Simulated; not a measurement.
# Response of In2Pt to small distortions

```yaml
crystal:
  lattice:
    - [0.00000, 3.18200, 3.18200]
    - [3.18200, 0.00000, 3.18200]
    - [3.18200, 3.18200, 0.00000]
  atoms:
    - { symbol: In, position: [0.25000, 0.25000, 0.25000] }
    - { symbol: In, position: [0.75000, 0.75000, 0.75000] }
    - { symbol: Pt, position: [0.00000, 0.00000, 0.00000] }
```

Atom numbers follow the list: In1, In2, Pt3.

The cell is COD entry 9009697, as deposited and not checked against the literature; nothing was relaxed.

No spin–orbit coupling, which matters for the heavy atoms here.

Level of theory: DFT, PBEsol, all-electron LAPW, scalar-relativistic.

Sampling and basis: a Γ-centred 11×11×11 k mesh, Fermi–Dirac smearing of 0.08 eV, basis error target 1 meV/atom, no spin polarisation.

The unchanged cell is at 0.51 GPa.

In a metal, stresses and small energies carry noise from the k mesh.

x, y and z are the Cartesian axes of the cell as listed; fractional coordinates follow a strain, and an engineering shear is twice the off-diagonal strain component.

(1) With this change (equal xy, yz and zx engineering shear strains of -2 %), what becomes of the energy and stress and forces?

With equal xy, yz and zx engineering shear strains of -1 %: energy change +1 meV/atom; stress change (xx, yy, zz, yz, xz, xy) 0.04, 0.04, 0.04, 0.66, 0.66, 0.66 GPa, compression positive; change of the force on In1 (0.076, 0.076, 0.076) eV/Å.

With equal xy, yz and zx engineering shear strains of +1 %: energy change +1 meV/atom; stress change (xx, yy, zz, yz, xz, xy) 0.04, 0.04, 0.04, -0.61, -0.61, -0.61 GPa, compression positive; change of the force on In1 (-0.069, -0.069, -0.069) eV/Å.

(2) With this change (equal xy, yz and zx engineering shear strains of +2 %), what becomes of the energy and stress and forces?

## Answers

(1) Energy change +5 meV/atom; stress change (xx, yy, zz, yz, xz, xy) 0.17, 0.17, 0.17, 1.39, 1.39, 1.39 GPa, compression positive; change of the force on In1 (0.160, 0.160, 0.160) eV/Å.

(2) Energy change +5 meV/atom; stress change (xx, yy, zz, yz, xz, xy) 0.16, 0.16, 0.16, -1.17, -1.17, -1.17 GPa, compression positive; change of the force on In1 (-0.131, -0.131, -0.131) eV/Å.

Timing: 5 timed runs behind this (inputs of 3 atoms) took 41 s to 2.3 min of wall time each (median 2.3 min), on one thread of Arm Neoverse V1 or Intel Xeon 6975P-C (Granite Rapids). Launch command: `dft run input.yaml --threads 1 --pin off --max-ram 4096MiB --backend cpu --events-out ev --progress --plain --runs-dir out`. The hosts were shared, so the times are rough. The program was a development build.
